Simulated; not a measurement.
# Ti2AlC (P6_3/mmc): a series of runs

Aim: see how the results for Ti2AlC move with the level of theory and the settings. Levels: revPBE, BLYP, r2SCAN. Tasks: relaxation of cell and atoms.

All numbers are computed with an electronic-structure code; they aren't measurements. Logs are shortened: lines on timing, memory, paths and dates and some standing lists are left out, and cuts for length are marked.

## (1) The crystal as given

Symmetry: P6_3/mmc, No. 194, hexagonal system. The conventional cell has a = 3.057 Å, b = 3.057 Å, c = 13.686 Å, α = 90.00°, β = 90.00°, γ = 120.00°. Around Ti (site symmetry 3m) lie 3 C at 2.11 Å. Around Al (site symmetry -6m2) lie 6 Ti at 2.88 Å and 6 Al at 3.06 Å. C (site symmetry -3m) is surrounded by 6 Ti at 2.11 Å.

The cell comes from a database or a generator and needn't be the stable form of this composition.

## (2) Relaxation of cell and atoms, revPBE

Input file input.yaml:

```yaml
crystal:
  lattice:
    - [3.0574483753, 0.0, 0.0]
    - [-1.5287241877, 2.6478279638, 0.0]
    - [0.0, 0.0, 13.68598019]
  atoms:
    - { symbol: Ti, position: [0.3333333333, 0.6666666667, 0.41598689] }
    - { symbol: Ti, position: [0.6666666667, 0.3333333333, 0.91598689] }
    - { symbol: Ti, position: [0.6666666667, 0.3333333333, 0.58401311] }
    - { symbol: Ti, position: [0.3333333333, 0.6666666667, 0.08401311] }
    - { symbol: Al, position: [0.6666666667, 0.3333333333, 0.25] }
    - { symbol: Al, position: [0.3333333333, 0.6666666667, 0.75] }
    - { symbol: C, position: [0.0, 0.0, 0.5] }
    - { symbol: C, position: [0.0, 0.0, 0.0] }
hamiltonian:
  xc: revpbe
  pseudopotentials: { kind: paw }
kpoints:
  mp_grid: { grid: [10, 10, 2] }
scf:
  occupations: { method: fermi_dirac, width: 0.05 }
output:
  forces: true
  stress: true
  eigenvalues: true
relax:
  f_tol: 0.01
  max_steps: 40
  cell: { stress_tol: 0.05 }
```

Potentials or basis: built-in PAW.

The run is started by

```
$ dft run input.yaml --threads 4 --pin off --max-ram 11264MiB --backend cpu --events-out ev --progress --plain --runs-dir out
```

What it wrote:

```text
Warning: RAYON_NUM_THREADS=4 ignored (pool sized by the plan → 4); use --threads N
Engine: dft, aarch64-unknown-linux-gnu
Pseudopotentials: kind: paw
Pseudopotential: Ti, paw, valence charge 12, recommended cutoff 420 eV (normal), Ti.paw
Pseudopotential: Al, paw, valence charge 3, recommended cutoff 420 eV (normal), Al.paw
Pseudopotential: C, paw, valence charge 4, recommended cutoff 420 eV (normal), C.paw
Functional definition: revPBE
  parameter kappa = 1.245
  parameter beta = 0.06672455060314922
  exchange = pbe_x(kappa = kappa, mu = beta*pi^2/3)
  correlation = pbe_c(beta = beta)
Crystal: 8 atoms, lattice volume = 110.796 Å³
Basis set: ecut = 420 eV, 2157 PW (Γ), exchange–correlation on 48×48×192 points (8 copies of the dense FFT grid, shifted against one another)
Bands: 39, of which v1, the nominal top of the filled ones, is band 31 counted from 1 (30 counted from 0)
Symmetry: 24 space group operations
Space group: P63/mmc (ITA 194), of the structure as read, at distance tolerance 4.8e-5 Å
k-points: 28 of 200
Non-local potential: Ti, projectors of the file, l = 0: 3, l = 1: 2, l = 2: 3, l = 3: 1
Non-local potential: Al, projectors of the file, l = 0: 2, l = 1: 2, l = 2: 1
Non-local potential: C, projectors of the file, l = 0: 2, l = 1: 2, l = 2: 1
PAW form: soft (Blöchl's): semilocal exchange-correlation on the pseudo side does not see the compensation charge
PAW frozen core: Ti, regenerated for the run's functional, and the local potential with it (the file was generated under x = pbe(κ = 0.804, μ = 0.2195149727645171), c = pbe(β = 0.06672455060314922))
PAW frozen core: Al, regenerated for the run's functional, and the local potential with it (the file was generated under x = pbe(κ = 0.804, μ = 0.2195149727645171), c = pbe(β = 0.06672455060314922))
PAW frozen core: C, regenerated for the run's functional, and the local potential with it (the file was generated under x = pbe(κ = 0.804, μ = 0.2195149727645171), c = pbe(β = 0.06672455060314922))
PAW one-centre angular grid: Ti, 590 points (default); XC on 64 Gauss nodes
PAW one-centre angular grid: Al, 110 points (default); XC on 64 Gauss nodes
PAW one-centre angular grid: C, 110 points (default); XC on 64 Gauss nodes
Initial density: superposition of atomic densities (neutral atoms: chi_scale 0, normalization atom), corrected by the library's trained network
Initial wavefunctions: pseudopotential atomic-orbital guess
Functional: x = revpbe(κ = 1.245, μ = 0.2195149727645171), c = pbe(β = 0.06672455060314922)
SCF iter   1: F=—  HF=-11599.753781 eV  |F-HF|=—  |Δ(HF+E_count)|=         —  Δρ=3.60e-3  dr2=1.86e-2  ethr=1.77e-3  ⟨swp⟩=5.7  Hψ=4451  notcnv=0  defer=1
preconditioner: auto → Kerker (q_TF=auto, 2.477 Å⁻¹)  [metal: Δε(μ)=0.002 eV  Ē_g=5.432 eV  σ=0.050 eV  W_gap=0.01  n_scr=28 (ndim 8)  ℏωp=19.3 eV  f_vac=0.000  D(μ)=2.89/eV (n_scr^D=8)]
SCF iter   2: F=—  HF=-11599.750809 eV  |F-HF|=—  |Δ(HF+E_count)|=   2.97e-3  Δρ=1.78e-3  dr2=5.13e-3  ethr=2.99e-5  ⟨swp⟩=2.1  Hψ=1692  notcnv=0  defer=26
SCF iter   3: F=—  HF=-11599.750352 eV  |F-HF|=—  |Δ(HF+E_count)|=   4.57e-4  Δρ=5.37e-4  dr2=7.09e-4  ethr=8.27e-6  ⟨swp⟩=1.8  Hψ=1148  notcnv=0  defer=26
SCF iter   4: F=—  HF=-11599.750288 eV  |F-HF|=—  |Δ(HF+E_count)|=   6.38e-5  Δρ=1.27e-4  dr2=3.27e-5  ethr=1.14e-6  ⟨swp⟩=2.0  Hψ=1255  notcnv=0  defer=26
SCF iter   5: F=—  HF=-11599.750191 eV  |F-HF|=—  |Δ(HF+E_count)|=   9.79e-5  Δρ=3.06e-5  dr2=1.50e-6  ethr=5.27e-8  ⟨swp⟩=2.0  Hψ=1398  notcnv=0  defer=26
SCF iter   6: F=-11599.750190 eV  HF=-11599.750191 eV  |F-HF|=2.08e-8  |Δ(HF+E_count)|=   1.39e-7  Δρ=6.81e-6  dr2=6.16e-8  ethr=1.61e-10  ⟨swp⟩=7.7  Hψ=4724  notcnv=0
SCF 1 converged in 6 iterations: F = -11599.750190 eV  dr2 = 6.16e-8
relax step   1: F+E_penalty+E_count = -11599.75019048 eV  Δ(F+E_penalty+E_count) = +0.000e0 eV  max|allowed force component| = 1.851e-2 eV/Å  Δτ_max = 0.0000 Å  P = +3.391 GPa  Ω = 110.796 Å³  (6 SCF iters, dr2 threshold 1.00e-7 eV, accepted)
[... 15 lines left out ...]
relax step   5: F+E_penalty+E_count = -11599.77743548 eV  Δ(F+E_penalty+E_count) = +7.274e-6 eV  max|allowed force component| = 2.256e-7 eV/Å  Δτ_max = 0.0002 Å  P = -0.000 GPa  Ω = 113.563 Å³  energy of the carried Pulay correction = -1.942e-3 eV  (6 SCF iters, dr2 threshold 3.05e-8 eV, accepted)
[... 11 lines left out ...]
relax step   6: F+E_penalty+E_count = -11599.77951368 eV  Δ(F+E_penalty+E_count) = -2.078e-3 eV  max|allowed force component| = 2.004e-4 eV/Å  Δτ_max = 0.0000 Å  P = +0.018 GPa  Ω = 113.563 Å³  stress off target by 2.45e-2 GPa  SCF on the basis re-selected at this cell (its energy is not comparable with the rows above)  (6 SCF iters)
basis re-selected at this cell: Δ(F+E_penalty+E_count) = -2.078e-3 eV, ΔP = +0.018 GPa vs the last step (what re-selecting the basis moved, of the pressure what is left beyond the Pulay correction that the steps carried, after the strain that the cell walked since its last selection, with what the two solves' SCF thresholds leave and, on support functions, any second-order correction that the steps lacked; it is no measure of the basis error at this ecutwfc). This SCF's stress stands 2.45e-2 GPa from its target on what of the cell is left free (relax.cell.stress_tol is 5.00e-2 GPa) and its largest allowed force component is 2.00e-4 eV/Å (relax.f_tol is 1.00e-2 eV/Å): within both
SCF converged after 6 iterations
Free energy (F): -11599.779514 eV
Harris-Foulkes:  -11599.779514 eV  (|F-HF|=1.82e-12)
Internal energy: -11599.755068 eV  (E = F + TS)
E sigma→0 (E₀):  -11599.767291 eV
Entropy (-TS):   -0.024445 eV (-3.056 meV/atom)
Fermi energy:    11.331735 eV
--- Per-component energies (eV) ---
  E_band       = -650.957705
  E_kinetic    = 1312.905821
  E_local      = -5617.406384  (includes V_loc(G=0)·N_el)
  E_nonlocal   = 95.733032
  E_hartree    = 2461.913186
  E_xc         = -569.475817
  E_vxc        = -669.100741  (∫ρ·V_xc dr)
  E_paw        = -5337.977672  (= ΣΔE_a)
  E_vpaw       = -696.916302  (= ΣTr[D̂ρ^β])
  E_aug_tail   = 0.000516  (compensation charges beyond the density's cutoff)
  E_ewald      = -3945.244515
  E_core_change = -0.203236  (= ΣΔE_core)
  E_smearing   = -0.024445  (= −TS)
  E_closure    = 0.000000  (closes the sum)
  Σ components = -11599.779514   (vs F -11599.779514, Δ=0.00e0)
--- Forces (eV/Å), atoms counted from 1 ---
  atom   1  Ti     0.00000000     0.00000000     0.00020044
  atom   2  Ti     0.00000000    -0.00000000     0.00020044
  atom   3  Ti    -0.00000000    -0.00000000    -0.00020044
  atom   4  Ti    -0.00000000     0.00000000    -0.00020044
  atom   5  Al    -0.00000000    -0.00000000     0.00000000
  atom   6  Al     0.00000000     0.00000000     0.00000000
  atom   7  C      0.00000000    -0.00000000     0.00000000
  atom   8  C      0.00000000     0.00000000     0.00000000
  max |Σ_I F_I| component: 2.31e-18 eV/Å
--- Stress (GPa, compression-positive) ---
        0.014399       0.000000       0.000000
        0.000000       0.014399       0.000000
        0.000000       0.000000       0.024502
  P = ⅓ Tr σ = 0.0178 GPa (0.178 kbar)
--- Band table (eV; the first three rows and the last of 28) ---
  k-point 0: bands = ["-45.3940", "-45.3939", "-45.3269", "-45.3268", "-21.8591", "-21.8572", "-21.4940", "-21.4919", "-21.4091", "-21.4091", "-21.4091", "-21.4091", "-21.3611", "-21.3611", "-21.3611", "-21.3611", "0.0800", "0.1476", "3.4842", "3.9310", "6.0058", "6.9368", "8.9912", "9.0108", "9.0108", "9.0142", "9.0142", "9.9349", "11.7097", "12.0128", "12.1937", "12.1937", "12.2119", "12.2119", "13.0629", "13.0629", "13.1058", "13.1058", "13.8915"]
[... 3 lines left out ...]
--- Relaxed structure (5 steps of the walk, 5 accepted, 1 SCFs on fresh bases) ---
  F+E_penalty+E_count = -11599.77951368 eV   max|allowed force component| = 2.004e-4 eV/Å   (the final SCF, on the basis selected at the relaxed cell)
  cell:  # Å, volume = 113.5635 Å³
    - [3.080204172384154, 2.908235845365249e-11, 0.0]
    - [-1.540102086217263, 2.6675350621129588, 0.0]
    - [0.0, 0.0, 13.821303780790156]
  atoms:
    - { symbol: Ti, position: [0.33333333333333326, 0.6666666666666666, 0.4168439622930674] }
    - { symbol: Ti, position: [0.6666666666666665, 0.33333333333333337, 0.9168439622930673] }
    - { symbol: Ti, position: [0.6666666666666665, 0.33333333333333337, 0.5831560377069325] }
    - { symbol: Ti, position: [0.33333333333333326, 0.6666666666666666, 0.08315603770693246] }
    - { symbol: Al, position: [0.6666666666666665, 0.33333333333333337, 0.24999999999999994] }
    - { symbol: Al, position: [0.33333333333333326, 0.6666666666666666, 0.7499999999999999] }
    - { symbol: C, position: [-3.3715096461553066e-34, -2.333620357021552e-34, 0.4999999999999999] }
    - { symbol: C, position: [1.0747238289202132e-34, -1.0001230101795636e-34, -6.139543328363285e-20] }
```

It took 11 s on 4 threads of Arm Neoverse V2, shared host; peak memory 0.52 GiB.

What came out:

```yaml
Free_energy: -11599.7795 eV
Relaxed_volume: 14.20 Å³/atom
Relaxed_cell: a = 3.080 Å, b = 3.080 Å, c = 13.821 Å, α = 90.00°, β = 90.00°, γ = 120.00°
Space_group_after_relaxing_to_0.05_Å: P6_3/mmc (No. 194)
Energy_gained_by_relaxing: 3.7 meV/atom
Ionic_steps: 6
Pressure_after_relaxing: 0.0 GPa
Band_gap_on_the_k_mesh: none (metal or under the smearing width)
```

The path:
| step | energy change (eV) | largest force (eV/Å) | volume (Å³) |
| --- | --- | --- | --- |
| 1 | 0.0000 | 0.0185 | 110.80 |
| 2 | -0.0077 | 0.2701 | 115.32 |
| 3 | -0.0270 | 0.0365 | 113.58 |
| 4 | -0.0273 | 0.0090 | 113.53 |
| 5 | -0.0272 | 0.0000 | 113.56 |
| 6 | -0.0293 | 0.0002 | 113.56 |

Final structure:
```cif
data_structure
_symmetry_space_group_name_H-M 'P 1'
_symmetry_Int_Tables_number 1
_cell_length_a 3.0802
_cell_length_b 3.0802
_cell_length_c 13.8213
_cell_angle_alpha 90.000
_cell_angle_beta 90.000
_cell_angle_gamma 120.000
_cell_volume 113.56
loop_
_atom_site_label
_atom_site_type_symbol
_atom_site_fract_x
_atom_site_fract_y
_atom_site_fract_z
_atom_site_occupancy
Ti1 Ti 0.33333 0.66667 0.41684 1
Ti2 Ti 0.66667 0.33333 0.91684 1
Ti3 Ti 0.66667 0.33333 0.58316 1
Ti4 Ti 0.33333 0.66667 0.08316 1
Al1 Al 0.66667 0.33333 0.25000 1
Al2 Al 0.33333 0.66667 0.75000 1
C1 C 0.00000 0.00000 0.50000 1
C2 C 0.00000 0.00000 0.00000 1
```

Caveat: the plane-wave basis is chosen anew once the cell has moved, so the energies of steps on either side of that aren't comparable; the PAW data sets come from PBE, with cores solved anew for the run's functional, which leaves a small shift of forces and pressure.

## (3) Relaxation of cell and atoms, BLYP

Edit input.yaml of step 2 so:

```diff
@@ -15,3 +15,3 @@
 hamiltonian:
-  xc: revpbe
+  xc: blyp
   pseudopotentials: { kind: paw }
```

Potentials or basis: built-in PAW.

The run is started by

```
$ dft run input.yaml --threads 4 --pin off --max-ram 11264MiB --backend cpu --events-out ev --progress --plain --runs-dir out
```

Wall time 14 s (4 threads of Arm Neoverse V2, shared host); peak memory 0.52 GiB.

The run converged. Its results:

- Free energy: -11613.8224 eV
- Relaxed volume: 14.45 Å³/atom
- Relaxed cell: a = 3.108 Å, b = 3.108 Å, c = 13.813 Å, α = 90.00°, β = 90.00°, γ = 120.00°
- Space group after relaxing (to 0.05 Å): P6_3/mmc (No. 194)
- Energy gained by relaxing: 11.0 meV/atom
- Ionic steps: 8
- Pressure after relaxing: 0.0 GPa
- Band gap on the k mesh: none (metal or under the smearing width)

Step by step:
```tsv
step	energy change (eV)	largest force (eV/Å)	volume (Å³)
1	0.0000	0.1444	110.80
2	-0.0462	0.4246	117.76
3	-0.0814	0.0863	115.65
4	-0.0827	0.0129	115.43
5	-0.0827	0.0003	115.51
6	-0.0876	0.0000	115.51
7	-0.0876	0.0001	115.57
8	-0.0876	0.0001	115.57
```

Final structure:
```
CELL_PARAMETERS angstrom
3.10821 0.00000 0.00000
-1.55411 2.69179 0.00000
0.00000 0.00000 13.81299
ATOMIC_POSITIONS crystal
Ti 0.33333 0.66667 0.41669
Ti 0.66667 0.33333 0.91669
Ti 0.66667 0.33333 0.58331
Ti 0.33333 0.66667 0.08331
Al 0.66667 0.33333 0.25000
Al 0.33333 0.66667 0.75000
C 0.00000 0.00000 0.50000
C 0.00000 0.00000 0.00000
```

Levels at points of the mesh, in eV from the Fermi level:
```csv
k point,band 30,band 31,band 32,band 33,band 34,band 35
"(0.00, 0.00, 0.00)",0.70,0.80,0.80,0.81,0.81,1.60
"(0.00, 0.00, -0.50)",0.59,0.81,0.81,0.81,0.81,1.62
"(0.00, -0.50, 0.00)",-1.13,-0.73,-0.72,1.55,1.95,1.97
"(0.00, -0.50, -0.50)",-1.13,-0.72,-0.72,1.77,1.77,2.07
```

Caveat: the plane-wave basis is chosen anew once the cell has moved, so the energies of steps on either side of that aren't comparable; the PAW data sets come from PBE, with cores solved anew for the run's functional, which leaves a small shift of forces and pressure.

## (4) Relaxation of cell and atoms, r2SCAN

Edit input.yaml of step 3 so:

```diff
@@ -15,3 +15,3 @@
 hamiltonian:
-  xc: blyp
+  xc: r2scan
   pseudopotentials: { kind: paw }
```

The run is started by

```
$ dft run input.yaml --threads 4 --pin off --max-ram 11264MiB --backend cpu --events-out ev --progress --plain --runs-dir out
```

Run time: 14 s. Hardware: 4 threads of Arm Neoverse V2, shared host; peak memory 0.79 GiB.

Results (log left out):

| Property | Result |
| --- | --- |
| Free energy | -11608.0536 eV |
| Relaxed volume | 13.85 Å³/atom |
| Relaxed cell | a = 3.054 Å, b = 3.054 Å, c = 13.717 Å, α = 90.00°, β = 90.00°, γ = 120.00° |
| Space group after relaxing (to 0.05 Å) | P6_3/mmc (No. 194) |
| Energy gained by relaxing | 0.3 meV/atom |
| Ionic steps | 4 |
| Pressure after relaxing | 0.0 GPa |
| Band gap on the k mesh | none (metal or under the smearing width) |

Forces on the atoms (eV/Å):
```
Ti   0.000  0.000 -0.003
Ti   0.000  0.000 -0.003
Ti   0.000  0.000  0.003
Ti   0.000  0.000  0.003
Al   0.000  0.000  0.000
Al   0.000  0.000  0.000
C    0.000  0.000  0.000
C    0.000  0.000  0.000
```

Step by step:
| step | energy change (eV) | largest force (eV/Å) | volume (Å³) |
| --- | --- | --- | --- |
| 1 | 0.0000 | 0.1292 | 110.80 |
| 2 | -0.0010 | 0.0311 | 111.22 |
| 3 | -0.0020 | 0.0034 | 110.83 |
| 4 | -0.0020 | 0.0029 | 110.83 |

Final structure:
```
Ti Al C
1.0
     3.05449    0.00000    0.00000
    -1.52724    2.64526    0.00000
     0.00000    0.00000   13.71657
Ti Al C
4 2 2
Direct
  0.33333 0.66667 0.41647
  0.66667 0.33333 0.91647
  0.66667 0.33333 0.58353
  0.33333 0.66667 0.08353
  0.66667 0.33333 0.25000
  0.33333 0.66667 0.75000
  0.00000 0.00000 0.50000
  0.00000 0.00000 0.00000
```

Levels at points of the mesh, in eV from the Fermi level:
```csv
k point,band 29,band 30,band 31,band 32,band 33,band 34,band 35,band 36
"(0.00, 0.00, 0.00)",0.41,0.77,1.01,1.01,1.03,1.03,1.84,1.84
"(0.00, 0.00, -0.50)",0.62,0.62,1.02,1.02,1.02,1.02,1.86,1.86
"(0.00, -0.50, 0.00)",-1.36,-1.31,-0.92,-0.90,1.69,2.19,2.27,2.49
"(0.00, -0.50, -0.50)",-1.33,-1.33,-0.91,-0.91,1.95,1.95,2.37,2.37
```

Caveat: the plane-wave basis is chosen anew once the cell has moved, so the energies of steps on either side of that aren't comparable; the PAW data sets come from PBE, with cores solved anew for the run's functional, which leaves a small shift of forces and pressure.

## (5) Summary

| level | cutoff (eV) | gap on the mesh (eV) | pressure (GPa) | relaxed volume (Å³/atom) |
| --- | --- | --- | --- | --- |
| revPBE | 420 | none | 0.0 | 14.20 |
| BLYP | 420 | none | 0.0 | 14.45 |
| r2SCAN | 500 | none | 0.0 | 13.85 |

Alike in all rows: task relaxation of cell and atoms; potentials or basis built-in PAW; no spin polarisation; cell relaxed; k mesh 10 × 10 × 2; smearing fermi-dirac 0.05 eV.

Caveats: the plane-wave basis is chosen anew once the cell has moved, so the energies of steps on either side of that aren't comparable; the PAW data sets come from PBE, with cores solved anew for the run's functional, which leaves a small shift of forces and pressure.

Total energies depend on the potentials used, so only differences within one code and one set of settings carry meaning.
